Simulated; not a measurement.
The following input was run with an electronic-structure code.

```yaml
crystal:
  lattice:
    - [4.0673523553, 0.0, 0.0]
    - [-2.0336761776, 3.5224304658, 0.0]
    - [0.0, 0.0, 4.7252043305]
  atoms:
    - { symbol: Al, position: [0.3333333333, 0.6666666667, 0.1867733932] }
    - { symbol: Al, position: [0.6666666667, 0.3333333333, 0.8132266068] }
    - { symbol: Ni, position: [0.3333333333, 0.6666666667, 0.6641477511] }
    - { symbol: Ni, position: [0.6666666667, 0.3333333333, 0.3358522489] }
    - { symbol: Ni, position: [0.0, 0.0, 0.5] }
    - { symbol: Ni, position: [0.0, 0.0, 0.0] }
basis:
  ecutwfc: 420
kpoints:
  mp_grid: { grid: [12, 12, 8] }
hamiltonian:
  xc: pbe
scf:
  occupations: { method: gaussian, width: 0.1 }
output:
  forces: true
  stress: true
  eigenvalues: true
```

Run as
```bash
dft run input.yaml --threads 1 --pin off --max-ram 2560MiB --backend cpu --events-out ev --progress --plain --runs-dir out
```

Method: DFT PBE, scalar-relativistic, plane waves, PAW.

Part of what the program printed, abridged (iterations and final results):

```
SCF iter   1: F=—  HF=-24436.574450 eV  |F-HF|=—  |Δ(HF+E_count)|=         —  Δρ=1.35e-2  dr2=1.03e-1  ethr=1.77e-3  ⟨swp⟩=5.9  Hψ=23154  notcnv=0  defer=43
SCF iter   2: F=—  HF=-24436.568546 eV  |F-HF|=—  |Δ(HF+E_count)|=   5.90e-3  Δρ=4.97e-3  dr2=1.65e-2  ethr=1.32e-4  ⟨swp⟩=1.4  Hψ=7336  notcnv=0  defer=64
SCF iter   3: F=—  HF=-24436.567362 eV  |F-HF|=—  |Δ(HF+E_count)|=   1.18e-3  Δρ=8.32e-4  dr2=6.40e-4  ethr=2.12e-5  ⟨swp⟩=1.5  Hψ=5986  notcnv=0  defer=65
SCF iter   4: F=—  HF=-24436.567325 eV  |F-HF|=—  |Δ(HF+E_count)|=   3.63e-5  Δρ=2.71e-4  dr2=2.32e-5  ethr=8.21e-7  ⟨swp⟩=2.4  Hψ=9945  notcnv=0  defer=65
SCF iter   5: F=—  HF=-24436.567262 eV  |F-HF|=—  |Δ(HF+E_count)|=   6.37e-5  Δρ=1.62e-4  dr2=9.75e-6  ethr=2.97e-8  ⟨swp⟩=2.1  Hψ=9326  notcnv=0  defer=65
SCF iter   6: F=—  HF=-24436.567260 eV  |F-HF|=—  |Δ(HF+E_count)|=   2.07e-6  Δρ=4.43e-5  dr2=1.32e-6  ethr=1.25e-8  ⟨swp⟩=2.0  Hψ=8374  notcnv=0  defer=65
SCF iter   7: F=-24436.567260 eV  HF=-24436.567260 eV  |F-HF|=6.78e-8  |Δ(HF+E_count)|=   5.95e-8  Δρ=1.10e-5  dr2=7.83e-8  ethr=1.28e-10  ⟨swp⟩=8.1  Hψ=29128  notcnv=0
SCF 1 converged in 7 iterations: F = -24436.567260 eV  dr2 = 7.83e-8
SCF converged after 7 iterations
Free energy (F): -24436.567260 eV
Harris-Foulkes:  -24436.567260 eV  (|F-HF|=6.78e-8)
Internal energy: -24436.547969 eV  (E = F + TS)
E sigma→0 (E₀):  -24436.557614 eV
Entropy (-TS):   -0.019291 eV (-3.215 meV/atom)
Fermi energy:    15.637921 eV
--- Per-component energies (eV) ---
  E_band       = -1251.695035
  E_kinetic    = 1192.012454
  E_local      = -16778.796974  (includes V_loc(G=0)·N_el)
  E_nonlocal   = 2570.406314
  E_hartree    = 7196.569240
  E_xc         = -423.583019
  E_vxc        = -501.829867  (∫ρ·V_xc dr)
  E_paw        = -7463.521130  (= ΣΔE_a)
  E_vpaw       = -2126.603847  (= ΣTr[D̂ρ^β])
  E_aug_tail   = 0.001840  (compensation charges beyond the density's cutoff)
  E_ewald      = -10729.636695
  E_smearing   = -0.019291  (= −TS)
--- Forces (eV/Å), atoms counted from 1 ---
  atom   1  Al     0.00000000     0.00000000    -0.67224469
  atom   2  Al     0.00000000     0.00000000     0.67224469
  atom   3  Ni     0.00000000     0.00000000     1.04396866
  atom   4  Ni     0.00000000     0.00000000    -1.04396866
  atom   5  Ni     0.00000000     0.00000000     0.00000000
  atom   6  Ni     0.00000000     0.00000000     0.00000000
--- Stress (GPa, compression-positive) ---
       -0.434491       0.000000       0.000000
        0.000000      -0.434491       0.000000
        0.000000       0.000000      20.734344
  P = ⅓ Tr σ = 6.6218 GPa (66.218 kbar)
--- Band table (eV; the first three rows and the last of 131) ---
  k-point 0: bands = ["-87.5179", "-87.5141", "-87.4975", "-87.2046", "-48.0092", "-47.9985", "-47.9297", "-47.9297", "-47.9046", "-47.8993", "-47.8993", "-47.8930", "-47.8930", "-47.6068", "-47.6068", "-47.5707", "5.0192", "10.6182", "10.7693", "11.7882", "11.7882", "12.3794", "12.3794", "12.4314", "12.6449", "12.6449", "12.9354", "12.9354", "13.9931", "13.9931", "14.1099", "14.2119", "14.3011", "14.3011", "14.9324", "14.9324", "15.1213", "15.1213", "16.5959", "18.3762", "18.3762", "19.0441", "19.0441", "19.9303", "21.9074", "22.1792", "22.6127"]
  k-point 1: bands = ["-87.5179", "-87.5142", "-87.4974", "-87.2047", "-48.0093", "-47.9985", "-47.9296", "-47.9296", "-47.9002", "-47.8991", "-47.8991", "-47.8933", "-47.8933", "-47.6069", "-47.6069", "-47.5753", "5.1269", "9.7405", "11.3505", "11.7953", "11.7953", "12.2712", "12.2712", "12.5332", "12.7295", "12.7295", "12.9762", "12.9762", "13.9486", "13.9773", "13.9773", "14.3323", "14.3323", "14.4688", "14.9150", "14.9150", "15.0964", "15.0964", "16.8545", "18.4792", "18.4792", "19.0950", "19.0950", "19.9313", "21.7007", "22.2068", "22.2068"]
  k-point 2: bands = ["-87.5178", "-87.5142", "-87.4973", "-87.2048", "-48.0094", "-47.9985", "-47.9293", "-47.9293", "-47.8986", "-47.8986", "-47.8941", "-47.8941", "-47.8890", "-47.6070", "-47.6070", "-47.5869", "5.4460", "8.6813", "11.7054", "11.8112", "11.8112", "12.1233", "12.1233", "12.7999", "12.7999", "12.8126", "13.0906", "13.0906", "13.8601", "13.9660", "13.9660", "14.3890", "14.3890", "14.5268", "14.8751", "14.8751", "15.0339", "15.0339", "17.7482", "18.7645", "18.7645", "19.2484", "19.2484", "19.9606", "21.3699", "21.4552", "21.4552"]
  k-point 130: bands = ["-87.5156", "-87.5156", "-87.4973", "-87.2056", "-48.0069", "-48.0069", "-47.9274", "-47.9274", "-47.9045", "-47.8976", "-47.8976", "-47.8877", "-47.8685", "-47.6086", "-47.6086", "-47.6016", "9.4876", "9.4876", "10.2237", "10.2237", "10.4559", "11.1224", "12.7911", "12.7911", "12.9154", "13.1151", "13.1151", "13.4078", "13.4815", "13.4815", "13.7255", "14.0480", "14.0480", "14.0594", "14.8014", "14.8014", "14.8811", "15.1616", "15.1616", "15.4011", "15.6541", "15.6541", "23.0940", "23.6008", "23.6008", "23.9753", "23.9753"]
```

The run converged.

Timing: the PBE single point behind this (6 atoms in its input) needed 14 s of wall time on one thread (processor not recorded). The program was a development build.
